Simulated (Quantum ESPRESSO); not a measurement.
# Cu (Fm-3m) in Quantum ESPRESSO: notebook

Aim: see how the results for Cu move with the level of theory and the settings. Levels: PBE, PBEsol. Tasks: phonon dispersion, phonons.

Everything below comes from runs of Quantum ESPRESSO 7.5. Logs are shortened: lines on timing, memory, paths and dates and some standing lists are left out, and cuts for length are marked.

### 1 The structure

Symmetry: Fm-3m, No. 225, cubic system. The conventional cell has a = 3.615 Å, b = 3.615 Å, c = 3.615 Å, α = 90.00°, β = 90.00°, γ = 90.00°. Cu (site symmetry m-3m) has 12 Cu at 2.56 Å as nearest neighbours.

### 2 Phonon dispersion, PBE

pw.in

```
&CONTROL
  calculation = 'scf'
  prefix = 'pwscf'
  outdir = './tmp'
  pseudo_dir = './pseudo'
  tprnfor = .true.
  tstress = .true.
  disk_io = 'low'
/
&SYSTEM
  ibrav = 0
  nat = 1
  ntyp = 1
  ecutwfc = 92
  nbnd = 16
  occupations = 'smearing'
  smearing = 'mv'
  degauss = 0.01469973
/
&ELECTRONS
  conv_thr = 2d-10
  electron_maxstep = 120
  mixing_beta = 0.5
/
ATOMIC_SPECIES
Cu    63.5460 Cu.upf
CELL_PARAMETERS angstrom
   0.0000000000    1.8075000000    1.8075000000
   1.8075000000    0.0000000000    1.8075000000
   1.8075000000    1.8075000000    0.0000000000
ATOMIC_POSITIONS crystal
Cu     0.0000000000    0.0000000000    0.0000000000
K_POINTS automatic
12 12 12 0 0 0
```

relax.in

```
&CONTROL
  calculation = 'vc-relax'
  prefix = 'pwscf'
  outdir = './tmp'
  pseudo_dir = './pseudo'
  tprnfor = .true.
  tstress = .true.
  disk_io = 'low'
  nstep = 40
  forc_conv_thr = 0.0001
  etot_conv_thr = 1d-06
/
&SYSTEM
  ibrav = 0
  nat = 1
  ntyp = 1
  ecutwfc = 92
  nbnd = 16
  occupations = 'smearing'
  smearing = 'mv'
  degauss = 0.01469973
/
&ELECTRONS
  conv_thr = 2d-10
  electron_maxstep = 120
  mixing_beta = 0.5
/
&IONS
  ion_dynamics = 'bfgs'
/
&CELL
  cell_dynamics = 'bfgs'
  press = 0
  press_conv_thr = 0.2
/
ATOMIC_SPECIES
Cu    63.5460 Cu.upf
CELL_PARAMETERS angstrom
   0.0000000000    1.8075000000    1.8075000000
   1.8075000000    0.0000000000    1.8075000000
   1.8075000000    1.8075000000    0.0000000000
ATOMIC_POSITIONS crystal
Cu     0.0000000000    0.0000000000    0.0000000000
K_POINTS automatic
12 12 12 0 0 0
```

scf2.in

```
&CONTROL
  calculation = 'scf'
  prefix = 'pwscf'
  outdir = './tmp'
  pseudo_dir = './pseudo'
  tprnfor = .true.
  tstress = .true.
  disk_io = 'low'
/
&SYSTEM
  ibrav = 0
  nat = 1
  ntyp = 1
  ecutwfc = 92
  nbnd = 16
  occupations = 'smearing'
  smearing = 'mv'
  degauss = 0.01469973
/
&ELECTRONS
  conv_thr = 1d-13
  electron_maxstep = 120
  mixing_beta = 0.5
  startingpot = 'file'
  startingwfc = 'file'
/
ATOMIC_SPECIES
Cu    63.5460 Cu.upf
CELL_PARAMETERS angstrom
   0.0000000000    1.8140632099    1.8140632099
   1.8140632099    0.0000000000    1.8140632099
   1.8140632099    1.8140632099    0.0000000000
ATOMIC_POSITIONS crystal
Cu     0.0000000000    0.0000000000    0.0000000000
K_POINTS automatic
12 12 12 0 0 0
```

ph.in

```
phonon_bands of Cu
&INPUTPH
  prefix = 'pwscf'
  outdir = './tmp'
  tr2_ph = 1d-18
  fildyn = 'dyn'
  niter_ph = 90
  alpha_mix(1) = 0.4
  ldisp = .true.
  nq1 = 2
  nq2 = 2
  nq3 = 2
/
```

q2r.in

```
&INPUT
  fildyn = 'dyn'
  zasr = 'crystal'
  flfrc = 'fc'
/
```

matdyn.in

```
&INPUT
  asr = 'crystal'
  flfrc = 'fc'
  flfrq = 'freq'
  q_in_cryst_coord = .true.
  flvec = ' '
/
80
 0.0000000000  0.0000000000  0.0000000000
 0.0454545455  0.0000000000  0.0454545455
 0.0909090909  0.0000000000  0.0909090909
 0.1363636364  0.0000000000  0.1363636364
 0.1818181818  0.0000000000  0.1818181818
 0.2272727273  0.0000000000  0.2272727273
 0.2727272727  0.0000000000  0.2727272727
 0.3181818182  0.0000000000  0.3181818182
 0.3636363636  0.0000000000  0.3636363636
 0.4090909091  0.0000000000  0.4090909091
 0.4545454545  0.0000000000  0.4545454545
 0.5000000000  0.0000000000  0.5000000000
 0.5000000000  0.0500000000  0.5500000000
 0.5000000000  0.1000000000  0.6000000000
 0.5000000000  0.1500000000  0.6500000000
 0.5000000000  0.2000000000  0.7000000000
 0.5000000000  0.2500000000  0.7500000000
 0.4687500000  0.2812500000  0.7500000000
 0.4375000000  0.3125000000  0.7500000000
 0.4062500000  0.3437500000  0.7500000000
 0.3750000000  0.3750000000  0.7500000000
 0.3461538462  0.3461538462  0.6923076923
 0.3173076923  0.3173076923  0.6346153846
 0.2884615385  0.2884615385  0.5769230769
 0.2596153846  0.2596153846  0.5192307692
 0.2307692308  0.2307692308  0.4615384615
 0.2019230769  0.2019230769  0.4038461538
 0.1730769231  0.1730769231  0.3461538462
 0.1442307692  0.1442307692  0.2884615385
 0.1153846154  0.1153846154  0.2307692308
 0.0865384615  0.0865384615  0.1730769231
 0.0576923077  0.0576923077  0.1153846154
 0.0288461538  0.0288461538  0.0576923077
 0.0000000000  0.0000000000  0.0000000000
 0.0454545455  0.0454545455  0.0454545455
 0.0909090909  0.0909090909  0.0909090909
 0.1363636364  0.1363636364  0.1363636364
 0.1818181818  0.1818181818  0.1818181818
 0.2272727273  0.2272727273  0.2272727273
 0.2727272727  0.2727272727  0.2727272727
 0.3181818182  0.3181818182  0.3181818182
 0.3636363636  0.3636363636  0.3636363636
 0.4090909091  0.4090909091  0.4090909091
 0.4545454545  0.4545454545  0.4545454545
 0.5000000000  0.5000000000  0.5000000000
 0.5178571429  0.4642857143  0.5178571429
 0.5357142857  0.4285714286  0.5357142857
 0.5535714286  0.3928571429  0.5535714286
 0.5714285714  0.3571428571  0.5714285714
 0.5892857143  0.3214285714  0.5892857143
 0.6071428571  0.2857142857  0.6071428571
 0.6250000000  0.2500000000  0.6250000000
 0.5937500000  0.2500000000  0.6562500000
 0.5625000000  0.2500000000  0.6875000000
 0.5312500000  0.2500000000  0.7187500000
 0.5000000000  0.2500000000  0.7500000000
 0.5000000000  0.2750000000  0.7250000000
 0.5000000000  0.3000000000  0.7000000000
 0.5000000000  0.3250000000  0.6750000000
 0.5000000000  0.3500000000  0.6500000000
 0.5000000000  0.3750000000  0.6250000000
 0.5000000000  0.4000000000  0.6000000000
 0.5000000000  0.4250000000  0.5750000000
 0.5000000000  0.4500000000  0.5500000000
 0.5000000000  0.4750000000  0.5250000000
 0.5000000000  0.5000000000  0.5000000000
 0.4861111111  0.4861111111  0.5277777778
 0.4722222222  0.4722222222  0.5555555556
 0.4583333333  0.4583333333  0.5833333333
 0.4444444444  0.4444444444  0.6111111111
 0.4305555556  0.4305555556  0.6388888889
 0.4166666667  0.4166666667  0.6666666667
 0.4027777778  0.4027777778  0.6944444444
 0.3888888889  0.3888888889  0.7222222222
 0.3750000000  0.3750000000  0.7500000000
 0.6250000000  0.2500000000  0.6250000000
 0.5937500000  0.1875000000  0.5937500000
 0.5625000000  0.1250000000  0.5625000000
 0.5312500000  0.0625000000  0.5312500000
 0.5000000000  0.0000000000  0.5000000000
```

matdyn_dos.in

```
&INPUT
  asr = 'crystal'
  flfrc = 'fc'
  dos = .true.
  fldos = 'phdos'
  nk1 = 18
  nk2 = 18
  nk3 = 18
  deltaE = 1
  flvec = ' '
  flfrq = ' '
/
```

matdyn_mesh.in

```
&INPUT
  asr = 'crystal'
  flfrc = 'fc'
  flfrq = 'mesh'
  q_in_cryst_coord = .true.
  flvec = ' '
/
1000
 0.05000000  0.05000000  0.05000000
 0.05000000  0.05000000  0.15000000
 0.05000000  0.05000000  0.25000000
[... 997 further points of the even 10 x 10 x 10 mesh, shifted by half a step ...]
```

Potentials or basis: unnamed-code NC SR PBE.

On the command line:

```
$ OMP_NUM_THREADS=1 mpirun -n 4 pw.x -nk 4 -in pw.in > pw.out
$ OMP_NUM_THREADS=1 mpirun -n 4 pw.x -nk 4 -in relax.in > relax.out
$ OMP_NUM_THREADS=1 mpirun -n 4 pw.x -nk 4 -in scf2.in > scf2.out
$ OMP_NUM_THREADS=1 mpirun -n 4 ph.x -nk 4 -in ph.in > ph.out
$ OMP_NUM_THREADS=1 mpirun -n 1 q2r.x -in q2r.in > q2r.out
$ OMP_NUM_THREADS=1 mpirun -n 1 matdyn.x -in matdyn.in > matdyn.out
$ OMP_NUM_THREADS=1 mpirun -n 1 matdyn.x -in matdyn_dos.in > matdyn_dos.out
$ OMP_NUM_THREADS=1 mpirun -n 1 matdyn.x -in matdyn_mesh.in > matdyn_mesh.out
```

pw.out:

```text
[... set-up lines left out ...]
     Self-consistent Calculation

     iteration #  1     ecut=    92.00 Ry     beta= 0.50
     Davidson diagonalization with overlap
     ethr =  1.00E-02,  avg # of iterations =  4.7

     total energy              =    -379.42308499 Ry
     estimated scf accuracy    <       0.25269428 Ry

     iteration #  2     ecut=    92.00 Ry     beta= 0.50
     Davidson diagonalization with overlap
     ethr =  1.33E-03,  avg # of iterations =  2.1
[... 57 lines left out ...]
     total energy              =    -379.52048952 Ry
     estimated scf accuracy    <          4.2E-10 Ry

     iteration # 11     ecut=    92.00 Ry     beta= 0.50
     Davidson diagonalization with overlap
     ethr =  2.21E-12,  avg # of iterations =  1.0

     End of self-consistent calculation

          k = 0.0000 0.0000 0.0000 (  1243 PWs)   bands (ev):

   -95.2399 -52.5556 -52.5556 -52.5556   7.9317  14.3447  14.3447  14.3447
    15.1877  15.1877  39.9386  42.5562  42.5562  42.5562  44.9745  44.9745

          k = 0.0589 0.0589-0.0589 (  1209 PWs)   bands (ev):

   -95.2389 -52.5628 -52.5567 -52.5567   8.1842  14.2913  14.3915  14.3915
    15.1701  15.1701  38.1940  40.7951  41.8488  41.8488  46.0338  46.0338

          k = 0.1179 0.1179-0.1179 (  1203 PWs)   bands (ev):
[... 111 lines left out ...]
   -95.2260 -52.6437 -52.5908 -52.5718  12.4972  14.1065  14.1709  14.6357
    15.4082  17.0056  24.3239  31.5414  38.0562  38.9363  46.0066  46.6219

          k =-0.0589-0.2946 0.2946 (  1186 PWs)   bands (ev):

   -95.2286 -52.6269 -52.5862 -52.5670  11.6262  13.8774  14.2968  14.7238
    15.0966  16.1577  27.8585  31.5158  40.1266  40.2769  45.5206  45.9428

          k = 0.0000-0.2357 0.2357 (  1193 PWs)   bands (ev):

   -95.2318 -52.6083 -52.5774 -52.5626  10.4407  13.9144  14.4569  14.7730
    14.8867  15.6618  31.5485  32.2393  42.0176  42.5742  44.0116  46.1869

          k = 0.3536 0.0000 0.0000 (  1198 PWs)   bands (ev):

   -95.2306 -52.6073 -52.5762 -52.5762  10.7007  13.6170  14.7143  15.0132
    15.0132  15.4633  34.4047  34.4047  35.6551  36.2886  39.4068  54.3881

          k = 0.4125 0.0589-0.0589 (  1198 PWs)   bands (ev):

   -95.2280 -52.6228 -52.5821 -52.5811  11.5746  13.4636  14.6091  15.1204
    15.4938  15.5930  31.1476  33.4619  33.4960  36.7776  40.1036  53.9324

          k = 0.4714 0.1179-0.1179 (  1190 PWs)   bands (ev):
[... 11 lines left out ...]
   -95.2231 -52.6450 -52.6077 -52.5818  13.1203  13.6033  14.2776  14.9231
    15.6795  20.0732  21.7625  28.7007  34.3241  37.2585  49.7740  49.9575

          k =-0.0589-0.4125 0.4125 (  1183 PWs)   bands (ev):

   -95.2240 -52.6388 -52.6101 -52.5773  13.1159  13.7823  14.0429  14.8835
    15.4365  18.5263  24.0201  28.0179  35.8195  37.9426  49.0901  49.2638

          k = 0.0000-0.3536 0.3536 (  1195 PWs)   bands (ev):

   -95.2260 -52.6327 -52.6018 -52.5718  12.6129  13.8290  14.0451  14.8566
    15.1771  17.0591  27.0337  28.2171  37.7916  38.9932  47.4914  48.4487

          k = 0.4714 0.0000-0.0000 (  1186 PWs)   bands (ev):

   -95.2260 -52.6327 -52.5865 -52.5865  12.0301  13.2690  15.2609  15.4211
    15.4211  15.6036  30.9744  32.2729  32.2729  35.4974  38.1810  57.7747

          k = 0.5303 0.0589-0.0589 (  1194 PWs)   bands (ev):
[... 21 lines left out ...]
   -95.2226 -52.6511 -52.5941 -52.5941  12.4410  13.0206  15.7074  15.7631
    15.7631  17.1970  26.7217  30.8717  30.8717  35.0511  37.6894  59.0118

          k =-0.0589-0.6482 0.6482 (  1186 PWs)   bands (ev):

   -95.2217 -52.6542 -52.5991 -52.5951  12.5456  12.9997  15.5798  15.6607
    15.8608  18.7072  25.2110  28.8039  30.7442  35.7093  38.8529  57.8538

          k = 0.0000-0.5893 0.5893 (  1176 PWs)   bands (ev):

   -95.2214 -52.6497 -52.6082 -52.5930  12.7614  13.1081  15.1030  15.5301
    15.8101  20.2754  24.6842  25.9061  31.3330  36.1865  42.1161  55.8429

          k =-0.7071 0.0000 0.0000 (  1162 PWs)   bands (ev):

   -95.2213 -52.6577 -52.5968 -52.5968  12.4671  12.9310  15.7456  15.8997
    15.8997  18.7847  24.4497  30.3780  30.3780  34.9076  37.5552  59.5240

          k = 0.2357 0.1179 0.0000 (  1187 PWs)   bands (ev):

   -95.2343 -52.5913 -52.5690 -52.5625   9.5544  13.9753  14.5574  14.6686
    14.9572  15.3712  34.1914  34.8480  40.7794  41.0261  43.6767  47.8049

          k = 0.2946 0.1768-0.0589 (  1195 PWs)   bands (ev):

   -95.2311 -52.6124 -52.5762 -52.5660  10.6419  13.8546  14.4389  14.7410
    15.0897  15.6354  30.2829  33.8346  39.1187  41.0748  44.6370  46.4287

          k = 0.3536 0.2357-0.1179 (  1188 PWs)   bands (ev):
[... 6 lines left out ...]
   -95.2256 -52.6504 -52.5847 -52.5743  12.4968  14.0858  14.3772  14.5926
    15.6495  17.0942  23.1258  33.7014  35.6425  40.0167  44.2779  48.0533

          k =-0.2357-0.3536 0.4714 (  1184 PWs)   bands (ev):

   -95.2248 -52.6563 -52.5857 -52.5759  12.6388  14.0466  14.5474  14.6345
    15.7257  18.1444  21.2836  34.1482  34.7127  39.8379  44.0763  48.0952

          k = 0.3536 0.1179 0.0000 (  1189 PWs)   bands (ev):

   -95.2300 -52.6135 -52.5796 -52.5729  10.9717  13.6542  14.4696  15.0145
    15.1271  15.6283  32.0248  32.5476  36.2028  39.1308  41.4609  50.1116

          k = 0.4125 0.1768-0.0589 (  1193 PWs)   bands (ev):

   -95.2271 -52.6298 -52.5878 -52.5769  12.0133  13.5799  14.2699  15.0136
    15.4447  16.1999  28.3343  31.8608  34.1015  39.5098  43.5552  48.6630

          k =-0.2357-0.4714 0.5893 (  1194 PWs)   bands (ev):
[... 11 lines left out ...]
   -95.2240 -52.6457 -52.6015 -52.5789  13.0156  13.7863  14.1709  14.8182
    15.6024  18.6709  22.7716  30.0652  33.6095  40.3969  45.2684  51.2275

          k =-0.0589-0.2946 0.4125 (  1186 PWs)   bands (ev):

   -95.2256 -52.6366 -52.5983 -52.5745  12.6549  13.8060  14.0238  14.8859
    15.3512  17.1118  25.9361  29.6963  35.1340  41.5249  44.5984  48.9167

          k = 0.0000-0.2357 0.3536 (  1188 PWs)   bands (ev):

   -95.2283 -52.6245 -52.5890 -52.5696  11.7066  13.7451  14.2405  14.9669
    15.0454  16.1833  29.3318  30.1318  37.0381  43.0536  43.2125  46.9704

          k = 0.4714 0.1179-0.0000 (  1195 PWs)   bands (ev):

   -95.2257 -52.6341 -52.5903 -52.5846  12.2460  13.3372  14.6140  15.4193
    15.4762  16.2454  30.2644  30.6925  31.3486  37.9482  40.2529  52.4103

          k =-0.1768-0.5303 0.6482 (  1190 PWs)   bands (ev):
[... 26 lines left out ...]
   -95.2217 -52.6472 -52.6073 -52.5941  12.8309  13.1812  14.8541  15.4666
    15.8405  19.9430  25.5446  26.1681  29.6837  38.1710  42.3759  53.0321

          k =-0.0000-0.4714 0.5893 (  1179 PWs)   bands (ev):

   -95.2216 -52.6388 -52.6193 -52.5908  13.1031  13.3391  14.4558  15.2806
    15.7645  21.8691  23.2159  25.2264  30.5450  38.7540  46.3058  50.9793

          k =-0.7071 0.1179-0.0000 (  1182 PWs)   bands (ev):

   -95.2213 -52.6537 -52.6009 -52.5970  12.6213  13.0267  15.3818  15.6285
    15.8999  19.6036  24.5732  28.6499  29.1822  37.0493  39.4861  56.2290

          k =-0.2357-0.4714 0.7071 (  1192 PWs)   bands (ev):

   -95.2248 -52.6360 -52.6005 -52.5811  12.7866  13.5387  14.0612  15.2314
    15.4203  17.2803  27.5842  28.5826  32.0600  41.9671  43.4495  47.6878

          k =-0.1768-0.4125 0.6482 (  1191 PWs)   bands (ev):
[... 11 lines left out ...]
   -95.2223 -52.6414 -52.6090 -52.5923  13.0242  13.3791  14.3269  15.3487
    15.7596  19.4093  26.4216  27.5012  27.7762  41.1992  43.4786  49.3470

          k =-0.0589-0.4125 0.6482 (  1183 PWs)   bands (ev):

   -95.2216 -52.6355 -52.6193 -52.5940  13.2042  13.5324  14.1123  15.1910
    15.8326  21.6663  23.7635  26.4061  27.8294  42.2989  46.2563  48.1392

          k = 0.0000-0.3536 0.5893 (  1191 PWs)   bands (ev):

   -95.2220 -52.6310 -52.6239 -52.5910  13.3309  13.6977  13.8353  15.1341
    15.7578  21.1202  23.9695  26.1287  28.8904  43.0560  45.8104  48.9547

          k =-0.7071 0.2357 0.0000 (  1182 PWs)   bands (ev):

   -95.2213 -52.6425 -52.6121 -52.5972  12.9861  13.3199  14.5360  15.3369
    15.9003  21.3443  24.9888  26.0059  27.3128  40.9437  43.4533  50.7079

          k =-0.7071 0.3536 0.0000 (  1176 PWs)   bands (ev):

   -95.2213 -52.6273 -52.6273 -52.5973  13.2163  13.8231  13.8231  15.1428
    15.9004  23.5207  23.5207  25.6460  26.0906  45.5395  45.5395  46.7566

     the Fermi energy is    17.2652 ev

!    total energy              =    -379.52048952 Ry
     estimated scf accuracy    <          1.2E-10 Ry
     smearing contrib. (-TS)   =       0.00008528 Ry
     internal energy E=F+TS    =    -379.52057480 Ry

     The total energy is F=E-TS. E is the sum of the following terms:
     one-electron contribution =    -203.76902673 Ry
     hartree contribution      =     113.21912361 Ry
     xc contribution           =     -46.68579382 Ry
     ewald contribution        =    -242.28487785 Ry

     convergence has been achieved in  11 iterations

     Forces acting on atoms (cartesian axes, Ry/au):

     atom    1 type  1   force =     0.00000000    0.00000000    0.00000000

     Total force =     0.000000     Total SCF correction =     0.000000

     Computing stress (Cartesian axis) and pressure

          total   stress  (Ry/bohr**3)                   (kbar)     P=       15.96
   0.00010847   0.00000000   0.00000000           15.96        0.00        0.00
   0.00000000   0.00010847   0.00000000            0.00       15.96        0.00
   0.00000000   0.00000000   0.00010847            0.00        0.00       15.96

=------------------------------------------------------------------------------=
   JOB DONE.
=------------------------------------------------------------------------------=
```

It took 4.8 min on 4 MPI ranks of Arm Neoverse V2, shared host; peak memory 0.36 GiB.

What came out:

* Free energy: -5163.6400 eV
* Relaxed volume: 11.94 Å³/atom
* Relaxed cell: a = 2.565 Å, b = 2.565 Å, c = 2.565 Å, α = 60.00°, β = 60.00°, γ = 60.00°
* Space group after relaxing (to 0.05 Å): Fm-3m (No. 225)
* Pressure after relaxing: 0.0 GPa
* Band gap on the k mesh: none (metal or under the smearing width)
* Highest phonon frequency: 246 cm⁻¹
* Zero-point energy: 0.030 eV/atom

The path:
| step | energy change (eV) | largest force (eV/Å) | pressure (GPa) | volume (Å³) |
| --- | --- | --- | --- | --- |
| 1 | 0.0000 | 0.0000 | 1.60 | 11.81 |
| 2 | -0.0006 | 0.0000 | 0.40 | 11.91 |
| 3 | -0.0006 | 0.0000 | 0.01 | 11.94 |
| 4 | -0.0006 | 0.0000 | 0.00 | 11.94 |

Final structure:
```
CELL_PARAMETERS angstrom
0.00000 1.81406 1.81406
1.81406 0.00000 1.81406
1.81406 1.81406 0.00000
ATOMIC_POSITIONS crystal
Cu 0.00000 0.00000 0.00000
```

Phonon frequencies in cm⁻¹ (negative: imaginary):
```
              q point  frequencies
(0.000, 0.000, 0.000)        0 0 0
(0.318, 0.000, 0.318)  141 141 202
(0.500, 0.150, 0.650)  168 185 227
(0.346, 0.346, 0.692)  146 206 212
(0.144, 0.144, 0.288)   70 105 156
(0.091, 0.091, 0.091)     33 33 69
(0.409, 0.409, 0.409)  111 111 236
(0.589, 0.321, 0.589)  142 186 225
(0.500, 0.275, 0.725)  166 205 209
(0.500, 0.450, 0.550)  119 127 243
(0.431, 0.431, 0.639)  134 166 233
(0.562, 0.125, 0.562)  164 177 235
```

Phonon frequencies at the corners of the path (cm⁻¹, interpolated; i marks imaginary ones):
```csv
point,frequencies
Γ,0 0 0
X,167 167 240
W,168 207 207
K,153 198 222
L,115 115 246
U,153 198 222
```

Phonon states per cell in windows of 20 cm⁻¹ (negative: imaginary):
| from (cm⁻¹) | total |
| --- | --- |
| 0 | 0.00 |
| 20 | 0.01 |
| 40 | 0.03 |
| 60 | 0.07 |
| 80 | 0.14 |
| 100 | 0.29 |
| 120 | 0.46 |
| 140 | 0.50 |
| 160 | 0.39 |
| 180 | 0.30 |
| 200 | 0.32 |
| 220 | 0.48 |
| 240 | 0.02 |

Harmonic thermodynamics per atom at this volume (zero-point energy 30.3 meV, Debye temperature from the second moment 314 K):
```
 T (K)  free energy (meV)  entropy (k_B)  heat capacity Cv (k_B)
    50               29.9           0.29                    0.76
   100               26.7           1.23                    1.93
   200                8.7           2.85                    2.66
298.15              -20.4           3.96                    2.84
   500             -103.2           5.46                    2.94
   800             -263.6           6.85                    2.98
```

Caveat: the q mesh is small, so phonon branches between its points and thermal values are rough.

[end of part 1 of 3]
